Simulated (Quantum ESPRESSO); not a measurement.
SiO2:

```
Si O
1.0
     3.97557    2.29530    2.61654
    -3.97557    2.29530    2.61654
     0.00000   -4.59060    2.61654
Si O
3 6
Direct
  0.28433 0.50000 0.71567
  0.50000 0.71567 0.28433
  0.71567 0.28433 0.50000
  0.33352 0.66648 0.00000
  0.66648 0.00000 0.33352
  0.00000 0.33352 0.66648
  0.69051 0.50000 0.30949
  0.50000 0.30949 0.69051
  0.30949 0.69051 0.50000
```

The cell comes from a database or a generator and needn't be the stable form of this composition.

| Item | Value |
| --- | --- |
| Program | Quantum ESPRESSO 7.5 |
| Task | Berry-phase polarisation |
| Functional | LDA |
| Potentials or basis | JTH 2.0 LDA |
| Cutoff | 612 eV |
| Density cutoff | 3674 eV |
| k mesh | 3 × 3 × 3 |
| Occupations | fermi-dirac, width 0.05 eV |
| Spin | no spin polarisation |
| Form of the LDA correlation | PW92 |
| Mixing beta | 0.5 |
| Most SCF iterations | 120 |
| SCF threshold | 1.8e-09 Ry |
| Diago david ndim | 4 |
| k points per string | 8 × 8 × 8 |

The atoms were relaxed first, and the response was taken there.

```yaml
crystal:
  lattice:
    - [3.97557, 2.29530, 2.61654]
    - [-3.97557, 2.29530, 2.61654]
    - [0.00000, -4.59060, 2.61654]
  atoms:
    - { symbol: Si, position: [0.28501, 0.50000, 0.71499] }
    - { symbol: Si, position: [0.50000, 0.71499, 0.28501] }
    - { symbol: Si, position: [0.71499, 0.28501, 0.50000] }
    - { symbol: O, position: [0.33649, 0.66351, 0.00000] }
    - { symbol: O, position: [0.66351, 0.00000, 0.33649] }
    - { symbol: O, position: [0.00000, 0.33649, 0.66351] }
    - { symbol: O, position: [0.68948, 0.50000, 0.31052] }
    - { symbol: O, position: [0.50000, 0.31052, 0.68948] }
    - { symbol: O, position: [0.31052, 0.68948, 0.50000] }
```

The first run showed a gap, so the response started from a second, tighter run with fixed occupations.

Question: What formal polarisation does the Berry-phase calculation give along the three lattice vectors?

Answer: -0.591, -0.591, -0.591 C/m², each defined up to a quantum of 1.182, 1.182, 1.182 C/m², that is -0.500, -0.500, -0.500 of the quanta. A formal value alone isn't measurable: only its change along an insulating path is.

Berry phases in units of 2π:
```
direction   ionic  electronic  their sum is defined modulo
       a1  -1.000       0.000                            2
       a2  -1.000       0.000                            2
       a3  -1.000       0.000                            2
```

The Quantum ESPRESSO run behind this (9 atoms in its input) took 5.6 min on one thread of Arm Neoverse V2. The host was shared with other jobs.
